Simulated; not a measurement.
## Mn on a Si site in SiC

Method: DFT PBE, scalar-relativistic, plane waves, PAW. Settings: 420 eV cutoff, 2×2×2 k-mesh, Gaussian smearing of 0.01 eV, collinear spin.

Host crystal, relaxed:

```
CELL_PARAMETERS angstrom
0.00000 2.18986 2.18986
2.18986 0.00000 2.18986
2.18986 2.18986 0.00000
ATOMIC_POSITIONS crystal
Si 0.25000 0.25000 0.25000
C 0.00000 0.00000 0.00000
```

Supercell of 32 atoms, rows in host cell vectors: 1 1 -3; -3 1 1; 1 1 1. Atoms relax at the host's cell, keeping the symmetry that the supercell leaves at the site. The cell is small, so energies carry finite-size errors of tenths of an eV. The host's Kohn–Sham gap is 1.37 eV. Atoms are taken from and returned to the elements' standard states. Charged cells are corrected for image charges with the computed static dielectric tensor (mean 10.4) and aligned with the host's potential at far atoms (alignment terms reach 0.27 eV; the program doubts the alignment in some charges, where it is up to 0.27 eV). No band-filling term is added, and the Fermi level counts from the host's valence band top.

Defect: Mn on a Si site at (0.250, 0.250, 0.250) of the host cell.

(1) What is the formation energy of the neutral defect?

(2) Does the neutral defect carry a moment, and how do its surroundings relax?

(3) Charges +1, 0, -1 were computed. Which is stable where in the gap?

Results:

(1) 2.94 eV.

(2) It changes the cell's moment by 3.00 μB. The nearest neighbours before are 4 C at 1.90 Å; after relaxation the atoms near the site are 4 C at 1.95 Å; the largest move is 0.05 Å.

(3) Among the charges computed the stable one is +1 at the valence band top, changing to 0 at 0.96 eV. In charge -1 the extra carrier would gain by moving to a band edge of the host, so it isn't bound in the gap. In charge 0, -1 the cell has partly filled bands: a level of the defect may be part filled, the carrier may sit in the host's bands, or levels may cross between the k points, so transitions that involve it are doubtful. Levels between neighbouring charges: (+1/0) 0.96 eV, (0/-1) 1.44 eV.

Time and hardware: 7 of the runs behind this (inputs of 2 to 32 atoms) needed 1.4 to 96 s of wall time each (median 40 s), on 1 to 10 threads of various Arm Neoverse and Intel Xeon processors (where recorded). Among them: PBE single point, 2.4 s on 4 threads; PBE relaxation (3 runs), 40 to 54 s each on 4 threads. Launch command of the longest: `dft run input.yaml --threads 10 --pin off --max-ram 40960MiB --backend cpu --events-out ev --progress --plain --runs-dir out`. The times give a sense of scale, and aren't a controlled comparison. Some machines were shared with other jobs. The program was a development build.
